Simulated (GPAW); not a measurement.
# SnSe2 (P-3m1) in GPAW: relaxation of cell and atoms with OLYP

Aim: the relaxation of cell and atoms of SnSe2 with OLYP.

All numbers are computed with GPAW 26.7.0; they aren't measurements. Logs are shortened: lines on timing, memory, paths and dates and some standing lists are left out, and cuts for length are marked. The log counts tension as positive stress, the text compression.

## (1) The structure

The structure is trigonal, space group P-3m1 (No. 164). Conventional cell: a = 3.811 Å, b = 3.811 Å, c = 6.136 Å, α = 90.00°, β = 90.00°, γ = 120.00°. Around Sn (site symmetry -3m) lie 6 Se at 2.68 Å. Se (site symmetry 3m) has 3 Sn at 2.68 Å as nearest neighbours.

## (2) Relaxation of cell and atoms, OLYP, target pressure 2 GPa, at which the enthalpy is minimised

Contents of run.py:

```python
from ase.filters import FrechetCellFilter
from ase.io import read, write
from ase.optimize import BFGS
from ase.units import GPa
from gpaw import GPAW, PW, setup_paths

setup_paths.insert(0, '.')

atoms = read('SnSe2.xyz')

calc = GPAW(mode=PW(600),
            xc='GGA_X_OPTX+GGA_C_LYP',
            kpts={'size': (6, 6, 3), 'gamma': True},
            occupations={'name': 'fermi-dirac', 'width': 0.05},
            nbands=24,
            convergence={'density': 1e-06, 'energy': 1e-06, 'eigenstates': 1e-10},
            eigensolver='davidson',
            maxiter=150,
            txt='gpaw.txt')
atoms.calc = calc
opt = BFGS(FrechetCellFilter(atoms, scalar_pressure=2 * GPa), trajectory='relax.traj', logfile='-')
done = opt.run(fmax=0.05, steps=100)
calc.write('gs.gpw')
write('result.traj', atoms)
print('Converged:', done)
print('Cell:', atoms.cell.cellpar().round(4))
print('Volume:', round(atoms.get_volume(), 4))
print(atoms.get_scaled_positions().round(5))
```

Contents of SnSe2.xyz:

```xyz
3
Lattice="3.8110000000 0.0000000000 0.0000000000 -1.9055000000 3.3004228138 0.0000000000 0.0000000000 0.0000000000 6.1360000000" Properties=species:S:1:pos:R:3 pbc="T T T"
Sn     0.0000000000      0.0000000000      0.0000000000
Se     1.9055000002      1.1001409378      4.6081360000
Se    -0.0000000002      2.2002818760      1.5278640000
```

Potentials or basis: PAW data sets generated in the run's folder for this functional, pw.

Command:

```console
gpaw-setup -f GGA_X_OPTX+GGA_C_LYP Se Sn
OMP_NUM_THREADS=1 python run.py
```

gpaw.txt:

```text
__  _  _
 | _ |_)|_||  |
 |__||  | ||/\| - 26.7.0

Input parameters:
  mode=PW(ecut=600.0),
  convergence={'density': 1e-06, 'energy': 1e-06, 'eigenstates': 1e-10},
  eigensolver=Davidson(niter=2),
  kpts=MonkhorstPack(size=(6, 6, 3), gamma=True),
  maxiter=150,
  nbands=24,
  occupations=Occupations(name='fermi-dirac', width=0.05),
  xc=XC(name='GGA_X_OPTX+GGA_C_LYP')

Diagonalizing LCAO Hamiltonian
Converting LCAO to pw mode

             Se

         Se

       Sn

Atoms  # Å, Bohr magnetons
|   | symbol |         x |        y |        z |    initial magnetic moments |
|---|--------|-----------|----------|----------|-----------------------------|
| 0 |     Sn |  0.000000 | 0.000000 | 0.000000 | ( 0.0000,  0.0000,  0.0000) |
| 1 |     Se |  1.905500 | 1.100141 | 4.608136 | ( 0.0000,  0.0000,  0.0000) |
| 2 |     Se | -0.000000 | 2.200282 | 1.527864 | ( 0.0000,  0.0000,  0.0000) |

Unit cell  # Å
| periodic |         x |        y |        z |  lengths |     angles |
|----------|-----------|----------|----------|----------|------------|
|      yes |  3.811000 | 0.000000 | 0.000000 | 3.811000 |  90.000000 |
|      yes | -1.905500 | 3.300423 | 0.000000 | 3.811000 |  90.000000 |
|      yes |  0.000000 | 0.000000 | 6.136000 | 6.136000 | 120.000000 |

Number of symmetries: 12
Symmetry operations  # r_c * U_cc + t_c -> r_c
|    | kind |            matrix            |
|----|------|------------------------------|
|  0 |  σ   |  1, 1, 0,  0,-1, 0,  0, 0, 1 |
|  1 |  S6  |  1, 1, 0, -1, 0, 0,  0, 0,-1 |
|  2 |  E   |  1, 0, 0,  0, 1, 0,  0, 0, 1 |
|  3 |  C2  |  1, 0, 0, -1,-1, 0,  0, 0,-1 |
|  4 |  C2  |  0, 1, 0,  1, 0, 0,  0, 0,-1 |
|  5 |  C3  |  0, 1, 0, -1,-1, 0,  0, 0, 1 |
|  6 |  S6  |  0,-1, 0,  1, 1, 0,  0, 0,-1 |
|  7 |  σ   |  0,-1, 0, -1, 0, 0,  0, 0, 1 |
|  8 |  σ   | -1, 0, 0,  1, 1, 0,  0, 0, 1 |
|  9 |  i   | -1, 0, 0,  0,-1, 0,  0, 0,-1 |
| 10 |  C3  | -1,-1, 0,  1, 0, 0,  0, 0, 1 |
| 11 |  C2  | -1,-1, 0,  0, 1, 0,  0, 0,-1 |
[... 126 lines left out ...]
convergence criteria:
- Maximum integral of absolute [dens]ity change: 1e-06 electrons / valence electron
- Maximum [total energy] change in last 3 cyles: 1e-06 eV / valence electron
- Maximum integral of absolute [eigenst]ate change: 1e-10 eV^2 / valence electron
maximum number of iterations: 150

SCF iterations
|iter     | |      energy | eigst |  dens |
|---------|-|-------------|-------|-------|
|iter:   1| |  -10.338718 | +0.06 |       |
|iter:   2| |  -10.298888 | -1.58 | -1.19 |
|iter:   3| |  -10.162216 | -1.83 | -1.23 |
|iter:   4| |  -10.153090 | -2.41 | -1.69 |
|iter:   5| |  -10.153706 | -3.67 | -2.25 |
|iter:   6| |  -10.154650 | -4.08 | -2.52 |
|iter:   7| |  -10.154796 | -4.75 | -3.21 |
|iter:   8| |  -10.154814 | -5.41 | -3.79 |
|iter:   9| |  -10.154816c| -6.15 | -4.38 |
|iter:  10| |  -10.154816c| -6.92 | -5.02 |
|iter:  11| |  -10.154816c| -7.58 | -5.41 |
|iter:  12| |  -10.154816c| -8.44 | -5.98 |
|iter:  13| |  -10.154816c| -9.00 | -6.19c|
|iter:  14| |  -10.154816c| -9.88 | -6.82c|
|iter:  15| |  -10.154816c|-10.36c| -6.97c|
[... 68 lines left out ...]
         Se

       Sn

Atoms  # Å, Bohr magnetons
|   | symbol |         x |        y |        z |    initial magnetic moments |
|---|--------|-----------|----------|----------|-----------------------------|
| 0 |     Sn | -0.000000 | 0.000000 | 0.000000 | ( 0.0000,  0.0000,  0.0000) |
| 1 |     Se |  1.910478 | 1.103015 | 4.621337 | ( 0.0000,  0.0000,  0.0000) |
| 2 |     Se | -0.000000 | 2.206030 | 1.539830 | ( 0.0000,  0.0000,  0.0000) |

Unit cell  # Å
| periodic |         x |         y |         z |  lengths |     angles |
|----------|-----------|-----------|-----------|----------|------------|
|      yes |  3.820956 | -0.000000 | -0.000000 | 3.820956 |  90.000000 |
|      yes | -1.910478 |  3.309045 |  0.000000 | 3.820956 |  90.000000 |
|      yes | -0.000000 |  0.000000 |  6.161166 | 6.161166 | 120.000000 |
[... 232 lines left out ...]
         Se

       Sn

Atoms  # Å, Bohr magnetons
|   | symbol |         x |         y |         z |    initial magnetic moments |
|---|--------|-----------|-----------|-----------|-----------------------------|
| 0 |     Sn | -0.000000 | -0.000000 | -0.000000 | ( 0.0000,  0.0000,  0.0000) |
| 1 |     Se |  1.925770 |  1.111844 |  4.668665 | ( 0.0000,  0.0000,  0.0000) |
| 2 |     Se | -0.000000 |  2.223688 |  1.574457 | ( 0.0000,  0.0000,  0.0000) |

Unit cell  # Å
| periodic |         x |         y |         z |  lengths |     angles |
|----------|-----------|-----------|-----------|----------|------------|
|      yes |  3.851541 | -0.000000 | -0.000000 | 3.851541 |  90.000000 |
|      yes | -1.925770 |  3.335532 | -0.000000 | 3.851541 |  90.000000 |
|      yes |  0.000000 |  0.000000 |  6.243122 | 6.243122 | 120.000000 |
[... 232 lines left out ...]
         Se

       Sn

Atoms  # Å, Bohr magnetons
|   | symbol |         x |         y |         z |    initial magnetic moments |
|---|--------|-----------|-----------|-----------|-----------------------------|
| 0 |     Sn | -0.000000 | -0.000000 | -0.000000 | ( 0.0000,  0.0000,  0.0000) |
| 1 |     Se |  1.927876 |  1.113060 |  4.681513 | ( 0.0000,  0.0000,  0.0000) |
| 2 |     Se | -0.000000 |  2.226119 |  1.576798 | ( 0.0000,  0.0000,  0.0000) |

Unit cell  # Å
| periodic |         x |         y |         z |  lengths |     angles |
|----------|-----------|-----------|-----------|----------|------------|
|      yes |  3.855752 | -0.000000 | -0.000000 | 3.855752 |  90.000000 |
|      yes | -1.927876 |  3.339179 |  0.000000 | 3.855752 |  90.000000 |
|      yes |  0.000000 |  0.000000 |  6.258311 | 6.258311 | 120.000000 |
[... 231 lines left out ...]
         Se

       Sn

Atoms  # Å, Bohr magnetons
|   | symbol |         x |         y |         z |    initial magnetic moments |
|---|--------|-----------|-----------|-----------|-----------------------------|
| 0 |     Sn | -0.000000 | -0.000000 | -0.000000 | ( 0.0000,  0.0000,  0.0000) |
| 1 |     Se |  1.937261 |  1.118478 |  4.760591 | ( 0.0000,  0.0000,  0.0000) |
| 2 |     Se | -0.000000 |  2.236957 |  1.580109 | ( 0.0000,  0.0000,  0.0000) |

Unit cell  # Å
| periodic |         x |        y |         z |  lengths |     angles |
|----------|-----------|----------|-----------|----------|------------|
|      yes |  3.874523 | 0.000000 | -0.000000 | 3.874523 |  90.000000 |
|      yes | -1.937261 | 3.355435 |  0.000000 | 3.874523 |  90.000000 |
|      yes |  0.000000 | 0.000000 |  6.340700 | 6.340700 | 120.000000 |

Number of symmetries: 12
Symmetry operations  # r_c * U_cc + t_c -> r_c
|    | kind |            matrix            |
|----|------|------------------------------|
|  0 |  σ   |  1, 1, 0,  0,-1, 0,  0, 0, 1 |
|  1 |  S6  |  1, 1, 0, -1, 0, 0,  0, 0,-1 |
|  2 |  E   |  1, 0, 0,  0, 1, 0,  0, 0, 1 |
|  3 |  C2  |  1, 0, 0, -1,-1, 0,  0, 0,-1 |
|  4 |  C2  |  0, 1, 0,  1, 0, 0,  0, 0,-1 |
|  5 |  C3  |  0, 1, 0, -1,-1, 0,  0, 0, 1 |
|  6 |  S6  |  0,-1, 0,  1, 1, 0,  0, 0,-1 |
|  7 |  σ   |  0,-1, 0, -1, 0, 0,  0, 0, 1 |
|  8 |  σ   | -1, 0, 0,  1, 1, 0,  0, 0, 1 |
|  9 |  i   | -1, 0, 0,  0,-1, 0,  0, 0,-1 |
| 10 |  C3  | -1,-1, 0,  1, 0, 0,  0, 0, 1 |
| 11 |  C2  | -1,-1, 0,  0, 1, 0,  0, 0,-1 |
[... 198 lines left out ...]
Stress tensor  # eV/Ang^3
|         x |         y |         z |
|-----------|-----------|-----------|
| -0.007328 |  0.000000 |  0.000000 |
|  0.000000 | -0.007328 |  0.000000 |
|  0.000000 |  0.000000 | -0.013260 |

Forces  # eV/Ang
|       x |        y |        z |
|---------|----------|----------|
| 0.00000 | -0.00000 |  0.00000 |  # Sn   0
| 0.00000 |  0.00000 |  0.27787 |  # Se   1
| 0.00000 |  0.00000 | -0.27787 |  # Se   2

Interpolating wave functions to new cell

             Se

         Se

       Sn
[... 978 lines left out ...]
Stress tensor  # eV/Ang^3
|         x |         y |         z |
|-----------|-----------|-----------|
| -0.007443 |  0.000000 |  0.000000 |
|  0.000000 | -0.007443 | -0.000000 |
|  0.000000 | -0.000000 | -0.019535 |

Forces  # eV/Ang
|        x |       y |        z |
|----------|---------|----------|
|  0.00000 | 0.00000 |  0.00000 |  # Sn   0
|  0.00000 | 0.00000 | -0.11708 |  # Se   1
| -0.00000 | 0.00000 |  0.11708 |  # Se   2

Interpolating wave functions to new cell

             Se

         Se

       Sn
[... 976 lines left out ...]
Stress tensor  # eV/Ang^3
|         x |         y |         z |
|-----------|-----------|-----------|
| -0.013444 | -0.000000 |  0.000000 |
|  0.000000 | -0.013444 | -0.000000 |
|  0.000000 | -0.000000 | -0.013089 |

Forces  # eV/Ang
|        x |       y |        z |
|----------|---------|----------|
|  0.00000 | 0.00000 |  0.00000 |  # Sn   0
| -0.00000 | 0.00000 | -0.01113 |  # Se   1
|  0.00000 | 0.00000 |  0.01113 |  # Se   2

# Writing to gs.gpw (mode='')
```

Wall time 4 min (1 thread of Arm Neoverse V2, shared host); peak memory 0.27 GiB.

What came out:

```
Free energy                                            : -10.3894 eV
Relaxed volume                                         : 29.21 Å³/atom
Relaxed cell                                           : a = 3.840 Å, b = 3.840 Å, c = 6.862 Å, α = 90.00°, β = 90.00°, γ = 120.00°
Space group after relaxing (to 0.05 Å)                 : P-3m1 (No. 164)
Energy change on relaxing (the enthalpy is what falls) : -78.2 meV/atom
Ionic steps                                            : 13
Pressure after relaxing                                : 2.1 GPa
Largest force after relaxing                           : 0.011 eV/Å
Band gap on the k mesh                                 : 0.99 eV, indirect (least direct gap 1.34 eV)
```

Forces in eV/Å, atoms in the order of the input:
```
Sn   0.000  0.000  0.000
Se   0.000  0.000 -0.011
Se   0.000  0.000  0.011
```

Step by step:
```tsv
step	energy change (eV)	largest force (eV/Å)	pressure (GPa)	volume (Å³)
1	0.0000	0.3973	6.06	77.18
2	-0.0297	0.2380	5.12	77.90
3	-0.0875	0.1907	2.58	80.21
4	-0.0943	0.2206	2.34	80.58
5	-0.1278	0.2779	1.49	82.43
6	-0.1636	0.2373	1.03	84.44
7	-0.1990	0.0842	1.06	86.44
8	-0.2093	0.0414	1.44	86.93
9	-0.2104	0.1171	1.84	86.79
10	-0.2106	0.1667	2.29	86.48
11	-0.2149	0.1542	2.58	86.43
12	-0.2252	0.0710	2.44	86.97
13	-0.2346	0.0111	2.14	87.63
```

Final structure:
```
Sn Se
1.0
     3.84009    0.00000    0.00000
    -1.92005    3.32562    0.00000
     0.00000    0.00000    6.86206
Sn Se
1 2
Direct
  0.00000 0.00000 0.00000
  0.66667 0.33333 0.77074
  0.33333 0.66667 0.22926
```

Caveat: the real-space grid changes only in steps as the cell moves; spin-orbit coupling is left out, which moves the levels of the heavy elements; an odd mesh through Γ misses points on the zone boundary, where band edges often lie; this functional lacks dispersion, which binds the layers, so the pressure and a relaxed spacing across them are unreliable.
